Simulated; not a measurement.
Single points with r2SCAN, PAW, spin-restricted, at the geometries given.

Task: Which of them gave these results: gap on the mesh 0.50 eV, pressure 2.3 GPa, largest force 0.48 eV/Å, largest positive Bader charge +1.57 e?
A.
CdCu2SnS4 (500 eV, 5×5×5 mesh on the cell that ran, as a rule the primitive one, fermi-dirac 0.0106 eV)
```cif
data_structure
_symmetry_space_group_name_H-M 'I-42m'
_symmetry_Int_Tables_number 121
_cell_length_a 5.5401
_cell_length_b 5.5401
_cell_length_c 10.7827
_cell_angle_alpha 90.000
_cell_angle_beta 90.000
_cell_angle_gamma 90.000
_cell_volume 330.95
loop_
_atom_site_label
_atom_site_type_symbol
_atom_site_symmetry_multiplicity
_atom_site_Wyckoff_symbol
_atom_site_fract_x
_atom_site_fract_y
_atom_site_fract_z
_atom_site_occupancy
Cd1 Cd 2 a 0.00000 0.00000 0.00000 1
Sn1 Sn 2 b 0.50000 0.50000 0.00000 1
Cu1 Cu 4 d 0.00000 0.50000 0.75000 1
S1 S 8 i 0.74020 0.74020 0.86322 1
```
B.
BaZrO3 (500 eV, 5×4×4 mesh on the cell that ran, as a rule the primitive one, fermi-dirac 0.1 eV)
```
O Ba Zr
1.0
     4.11271    0.00516   -0.01525
     0.00516    4.20290    0.01406
    -0.01525    0.01406    4.14628
O Ba Zr
3 1 1
Cartesian
  0.0968 2.2011 2.0044
  1.9916 0.0120 2.1184
  1.9927 2.0230 4.0964
  4.0841 0.0881 0.0396
  2.1632 2.1633 1.9817
```
C.
AuBr (500 eV, 5×5×5 mesh on the cell that ran, as a rule the primitive one, fermi-dirac 0.1 eV)
Space group I4_1/amd:1 (No. 141). a = 7.005 Å, b = 7.005 Å, c = 9.338 Å, α = 90.00°, β = 90.00°, γ = 90.00°
```tsv
atom	site	symmetry	x	y	z
Au	8c	.2/m.	0.0000	0.7500	0.1250
Br	8e	2mm.	0.0000	0.0000	0.3050
```

Result: A. The others gave AuBr: gap 2.27 eV, 0.3 GPa; BaZrO3: gap 3.83 eV, 6.2 GPa.

Origins: CdCu2SnS4, a known structure type with other elements, at an estimated volume; AuBr, a database entry at a rescaled volume; BaZrO3, a known structure type with other elements, at an estimated volume. Caveats for one or more cells: no spin-orbit coupling, which can shift this gap by tenths of an eV; an odd or shifted mesh can miss the band edges, so this level's true gap may be smaller.

Cost: 3 timed runs behind this (inputs of 5 to 8 atoms) needed 13 s to 2.4 min of wall time each, on one thread (processor not recorded). The program was a development build.
